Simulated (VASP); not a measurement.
Input of a VASP 6.6.1 run:

INCAR

```
ALGO     = Normal         # electronic algorithm
EDIFF    = 1E-6           # SCF threshold, eV
ENCUT    = 520            # plane-wave cutoff, eV
GGA      = CA             # functional
ISIF     = 2              # what is computed and relaxed
ISMEAR   = 0              # smearing method
ISPIN    = 2              # spin polarisation
LASPH    = T              # aspherical terms in the spheres
LCHARG   = T              # write CHGCAR
LELF     = T              # ELF
LMAXMIX  = 4              # l up to which the mixer works
LORBIT   = 11             # projections on sites
LREAL    = F              # projectors in reciprocal space
LVHAR    = T            
LWAVE    = F              # write WAVECAR
MAGMOM   = 0 3 0 0 0      # initial moments
NELM     = 100            # most SCF steps
PREC     = Accurate       # precision mode
SIGMA    = 0.02           # smearing width, eV
```

KPOINTS

```
k-points
0
Gamma
  7 7 7
```

Contents of POSCAR:

```
FeBiO3
1.0
    2.7847143978      1.6077556072      2.2975621059
   -2.7847143978      1.6077556072      2.2975621059
    0.0000000000     -3.2155112144      2.2975621059
Bi Fe O
1 1 3
Direct
    0.0000000000      0.0000000000      0.0000000000
    0.5000000000      0.5000000000      0.5000000000
    0.5000000000      0.5000000000      0.0000000000
    0.5000000000      0.0000000000      0.5000000000
    0.0000000000      0.5000000000      0.5000000000
```

Potentials or basis: VASP PAW LDA potentials, release 54 (Bi_d, Fe, O).

The run is started by

```bash
$ cat potpaw_LDA.54/Bi_d/POTCAR potpaw_LDA.54/Fe/POTCAR potpaw_LDA.54/O/POTCAR > POTCAR
$ mpirun -np 1 vasp_std > vasp.out
```

(1) What does it give for the net moment?

(2) Estimate the band gap on the k mesh.

(3) What does it give for the pressure?

(4) Estimate the site moments.

Results:

(1) 3.15 μB per cell.

(2) none (metal or under the smearing width).

(3) -21.6 GPa.

(4) Bi -0.01; Fe +2.79; O +0.09 μB.

Caveat: so large a pressure means that the cell lies far from this level's equilibrium, or that cutoff or potentials fall short; spin-orbit coupling is left out, which moves the levels of the heavy elements; a cell with one magnetic atom can't hold antiferromagnetic order, which such compounds often take; semilocal functionals often make such compounds metallic where correlation or magnetic order opens a gap, which also shifts bond lengths.

Cost: the LDA single point behind this (5 atoms in its input) took 88 s of wall time on one MPI rank of AMD EPYC 9R14 (Zen 4). The host was shared, so the time is rough.
